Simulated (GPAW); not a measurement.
Runs of GPAW 26.7.0 on TiW. It takes space group Cmmm (No. 65, orthorhombic). The conventional cell has a = 3.187 Å, b = 4.509 Å, c = 4.468 Å, α = 90.00°, β = 90.00°, γ = 90.00°. Around W (site symmetry mmm) lie 4 Ti at 2.74 Å and 4 W at 2.76 Å. Ti (site symmetry mmm) has 4 W at 2.74 Å and 4 Ti at 2.76 Å as nearest neighbours. The cell comes from a database or a generator and needn't be the stable form of this composition.

| task | level | potentials or basis | cell | k mesh | band path | band points | optimizer | fmax | max steps | gap on the mesh (eV) | pressure (GPa) | V0 of scaled cells (Å³/atom) | B0 (GPa) |
| --- | --- | --- | --- | --- | --- | --- | --- | --- | --- | --- | --- | --- | --- |
| band structure | PBEsol | PAW data sets generated in the run's folder for this functional, pw | as given | 8 × 8 × 5 | GXSRAZGYX1A1TY,ZT | 80 | - | - | - | - | -5.3 | - | - |
| single point | PBEsol | PAW data sets generated in the run's folder for this functional, pw | as given | 10 × 10 × 6 | - | - | - | - | - | none | -5.4 | - | - |
| equation of state | LDA | the program's PAW data sets (release 1.2.1) made for this functional, pw | as given | 8 × 8 × 5 | - | - | - | - | - | - | - | 15.22 | 216 |
| relaxation of cell and atoms | PBEsol | PAW data sets generated in the run's folder for this functional, pw | relaxed to 20 GPa | 7 × 7 × 5 | - | - | BFGS | 0.02 eV/Å | 60 | none | 20.1 | - | - |
| band structure | LDA | the program's PAW data sets (release 1.2.1) made for this functional, pw | as given | 8 × 8 × 5 | GXSRAZGYX1A1TY,ZT | 80 | - | - | - | - | (b) | - | - |
| equation of state | PBEsol | PAW data sets generated in the run's folder for this functional, pw | as given | 10 × 10 × 6 | - | - | - | - | - | - | - | 15.67 | (a) |
| relaxation of cell and atoms | PBEsol | PAW data sets generated in the run's folder for this functional, pw | relaxed | 7 × 7 × 5 | - | - | BFGS | 0.02 eV/Å | 60 | none | -0.1 | - | - |
| relaxation of cell and atoms | PBEsol | PAW data sets generated in the run's folder for this functional, pw | relaxed to 5 GPa | 7 × 7 × 5 | - | - | BFGS | 0.02 eV/Å | 60 | none | 4.9 | - | - |
| relaxation of cell and atoms | PBEsol | PAW data sets generated in the run's folder for this functional, pw | relaxed to 10 GPa | 7 × 7 × 5 | - | - | BFGS | 0.02 eV/Å | 60 | none | 10.0 | - | - |
| single point | PBEsol | PAW data sets generated in the run's folder for this functional, pw | atoms moved at random, drawn with an rms of 0.05 Å | 10 × 10 × 6 | - | - | - | - | - | none | -4.9 | - | - |
| relaxation of cell and atoms | PBEsol | PAW data sets generated in the run's folder for this functional, pw | relaxed to 30 GPa | 7 × 7 × 5 | - | - | BFGS | 0.02 eV/Å | 60 | none | 30.0 | - | - |
| relaxation of cell and atoms | PBEsol | PAW data sets generated in the run's folder for this functional, pw | relaxed to 2 GPa | 7 × 7 × 5 | - | - | BFGS | 0.02 eV/Å | 60 | none | 1.9 | - | - |

Alike in all rows: no spin polarisation; cutoff (eV) 600; smearing fermi-dirac 0.05 eV.

Q: Estimate the missing entries.

A: (a) 209; (b) -10.9.

Caveats: the real-space grid changes only in steps as the cell moves (some runs); spin-orbit coupling is left out, which moves the levels of the heavy elements (some runs); the cell was scaled at fixed shape and fractional positions, which overstates the stiffness of a crystal with free parameters, most of all of layers and chains (some runs).

A k mesh can miss the band edges, and the runs leave out spin-orbit coupling on W.

A gap of «none» marks a metal or a gap under the smearing width.

Wall time of the runs with 2 atoms in the input: LDA band structure, 44 s; PBEsol band structure, 48 s; PBEsol single point (2 runs), 54 s to 2.3 min each; PBEsol cell relaxation (6 runs), 83 s to 2.5 min each; LDA equation of state, 2.8 min; PBEsol equation of state, 5.8 min. They ran on one thread of Arm Neoverse V2. This isn't a like-for-like benchmark. The hosts were shared with other jobs, which can slow a run.
